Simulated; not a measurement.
**Ge2Mo under changes of volume**

One of the cells (15.041 Å³/atom); the others are scaled copies at fixed shape and fractional positions:

```
CELL_PARAMETERS angstrom
-1.66010 1.66010 4.09319
1.66010 -1.66010 4.09319
1.66010 1.66010 -4.09319
ATOMIC_POSITIONS crystal
Mo 0.00000 0.00000 0.00000
Ge 0.33833 0.33833 0.00000
Ge 0.66167 0.66167 0.00000
```

The cell comes from a database or a generator and needn't be the stable form of this composition.

```yaml
Program: an electronic-structure code
Functional: PBE
Potentials_or_basis: built-in PAW
Cutoff: "420 eV (not typed: the program's choice for these potentials)"
k_mesh: 11 × 11 × 11
Occupations: fermi-dirac, width 0.05 eV
Spin: no spin polarisation
```

```tsv
volume (Å³/atom)	energy over the lowest point (meV/atom)	pressure (GPa)	largest force (eV/Å)
14.138	60.10	16.9	0.308
14.439	33.11	12.0	0.235
14.740	14.69	7.7	0.168
15.041	3.93	3.9	0.105
15.341	0.00	0.4	0.047
15.642	2.18	-2.6	0.008
15.943	?	?	?
```

Problem. What does the run at 15.943 Å³/atom give?

Solution. Energy over the lowest point 9.82 meV/atom; pressure -5.4 GPa; largest force 0.059 eV/Å.

Worked out: A Birch-Murnaghan fit of order 3 (a polynomial in V^(-2/3)) to the other rows has its minimum at 15.38 Å³/atom with B0 = V·E''(V) = 164 GPa and B' = 4.7 at fixed shape and positions, which overstates the stiffness. It gives 9.83 meV/atom at 15.943 Å³/atom, against the run's 9.82, and -dE/dV = -5.4 GPa, against -5.4.

Energies are extrapolated to zero smearing.

Time and hardware: 7 timed runs behind this (PBE single point; inputs of 3 atoms) needed 3.3 to 5.9 s of wall time each (median 3.7 s), on 2 threads of Arm Neoverse V1. Launch command: `dft run input.yaml --threads 2 --pin off --max-ram 5120MiB --backend cpu --events-out ev --progress --plain --runs-dir out`. The hosts were shared with other jobs. The program was a development build.
